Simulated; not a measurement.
A run of the program:

File input.yaml:

```yaml
crystal:
  lattice:
    - [-3.4345, 3.4345, 2.802]
    - [3.4345, -3.4345, 2.802]
    - [3.4345, 3.4345, -2.802]
  atoms:
    - { symbol: In, position: [0.342, 0.158, 0.5] }
    - { symbol: In, position: [0.842, 0.342, 0.184] }
    - { symbol: In, position: [0.658, 0.842, 0.5] }
    - { symbol: In, position: [0.158, 0.658, 0.816] }
    - { symbol: Ag, position: [0.25, 0.25, 0.0] }
    - { symbol: Ag, position: [0.75, 0.75, 0.0] }
hamiltonian:
  xc: pbesol
  pseudopotentials: { kind: paw }
kpoints:
  mp_grid: { grid: [6, 6, 6] }
scf:
  occupations: { method: fermi_dirac, width: 0.05 }
output:
  forces: true
  stress: true
  eigenvalues: true
  write_density: true
  write_potential: true
  elf: true
  volumetric_format: npy
relax:
  f_tol: 0.01
  max_steps: 40
  cell: { stress_tol: 0.05, p_target: 5.0 }
```

Potentials or basis: built-in PAW.

Launch:

```bash
$ dft run input.yaml --threads 2 --pin off --max-ram 5632MiB --backend cpu --events-out ev --progress --plain --runs-dir out
```

Hardware: 2 threads of Intel(R) Xeon(R) 6975P-C (Granite Rapids), on a shared host.

Question: How long does it take, and how much memory?

Answer: Run time: 22 s on 2 threads of Intel(R) Xeon(R) 6975P-C (Granite Rapids), on a shared host, peak memory 0.61 GiB. Counts: scf iterations 36, plane waves 2369, k points 30, bands 54, ion steps 6.
